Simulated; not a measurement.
Structure: a 12-atom cell of LaNbO4 started from a crystallographic database, at its r2SCAN minimum. It is tetragonal, I4_1/a (No. 88); a = 5.406 Å, c = 11.624 Å in the conventional setting, 14.16 Å³ an atom. Around La lie 8 O at 2.51 Å; around Nb lie 4 O at 1.87 Å; around O lie 1 Nb at 1.87 Å and 2 La at 2.51 Å.

The questions ask for values computed with an electronic-structure code on this geometry. No spin polarisation and no zero-point or thermal motion.

Given (6×6×6 mesh): The LDA gap is indirect, 4.14 eV (Γ–M (0.75 of the way from Γ) to k = (-0.062, 0.052, -0.448)), below the direct gap of 4.22 eV at M.

(1) Estimate the gap with r2SCAN on 6×6×6.

(2) Estimate the gap with HSE06 on 4×4×4.

(3) Estimate the gap with DDH-PBE0 on 4×4×4.

(4) Estimate the gap with PBE0 on 4×4×4.

Answers

(1) The r2SCAN gap is indirect, 4.67 eV (S to k = (-0.062, 0.052, -0.448)), below the direct gap of 4.76 eV at M. The gap differs by +0.53 eV from LDA's.

(2) The HSE06 gap is indirect, 5.78 eV (S to k = (-0.062, 0.052, -0.448)), below the direct gap of 5.85 eV at M. The gap differs by +1.64 eV from LDA's.

(3) With DDH-PBE0 the valence top lies at S and the conduction bottom at k = (-0.062, 0.052, -0.448), 6.22 eV higher; the smallest vertical gap, at M, is 6.29 eV. The share of exact exchange is 0.216. The gap differs by +2.08 eV from LDA's.

(4) The PBE0 gap is indirect, 6.55 eV (S to k = (-0.062, 0.052, -0.448)), below the direct gap of 6.61 eV at M. The gap differs by +2.41 eV from LDA's.

Spin-orbit coupling is left out.

Where an edge lies off the special points, it is a point of the mesh or the k point where a search put PBE's edge or least direct gap, reused for the other functionals, whose own edges may lie a little apart.

Coordinates of k points refer to the reciprocal vectors of the primitive cell of the runs.

PBE's own run along the path (4.21 eV) came before the search for the edges and missed one, so it isn't listed.

Cost: 9 timed runs behind this (inputs of 12 atoms; 1 unconverged or failed) lasted 8.3 s to 7.1 min of wall time each (median 1.7 min), on 4 threads of Intel Xeon Platinum 8488C (Sapphire Rapids). Among them: LDA single point, 8.3 s; PBE band structure, 12 s; r2SCAN single point, 17 s; r2SCAN relaxation, 1.7 min; PBE0 single point, 4.9 min; HSE06 single point, 5.2 min. Launch command: `dft run input.yaml --threads 4 --pin off --max-ram 7372MiB --backend cpu --events-out ev --progress --plain --runs-dir out`. This isn't a like-for-like benchmark. The hosts were shared with other jobs. The program was a development build.
